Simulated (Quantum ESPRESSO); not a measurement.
## LuSb under changes of volume

One of the cells (28.076 Å³/atom); the others are scaled copies at fixed shape and fractional positions:

```xyz
2
Lattice="0.0000 3.0393 3.0393 3.0393 0.0000 3.0393 3.0393 3.0393 0.0000" Properties=species:S:1:pos:R:3 pbc="T T T"
Lu    0.0000    0.0000    0.0000
Sb    3.0393    3.0393    3.0393
```

The cell is a database's computed one.

```yaml
Program: Quantum ESPRESSO 7.5
Functional: PBE
Potentials_or_basis: SSSP 1.3 efficiency PBE
Cutoff: 748 eV
Density_cutoff: 5987 eV
k_mesh: 8 × 8 × 8
Occupations: fermi-dirac, width 0.05 eV
Spin: no spin polarisation
```

```csv
volume (Å³/atom),energy over the lowest point (meV/atom),pressure (GPa)
26.391,28.17,5.0
26.953,?,?
27.514,4.20,1.9
28.076,0.00,0.4
28.637,0.37,-0.7
29.199,4.85,-2.0
29.760,13.06,-2.9
```

What does the run at 26.953 Å³/atom give?

Energy over the lowest point 13.42 meV/atom; pressure 3.3 GPa.

Worked out: A Birch-Murnaghan fit of order 3 (a polynomial in V^(-2/3)) to the other rows has its minimum at 28.31 Å³/atom with B0 = V·E''(V) = 63 GPa and B' = 4.0. It gives 13.40 meV/atom at 26.953 Å³/atom, against the run's 13.42, and -dE/dV = 3.4 GPa, against 3.3.

Energies are extrapolated to zero smearing.

Timing: 7 timed runs behind this (PBE single point; inputs of 2 atoms) took 83 s to 2.1 min of wall time each (median 1.9 min), on one thread of Arm Neoverse V2. Launch command: `OMP_NUM_THREADS=1 pw.x -in pw.in > pw.out`. The hosts were shared, so the times are rough.
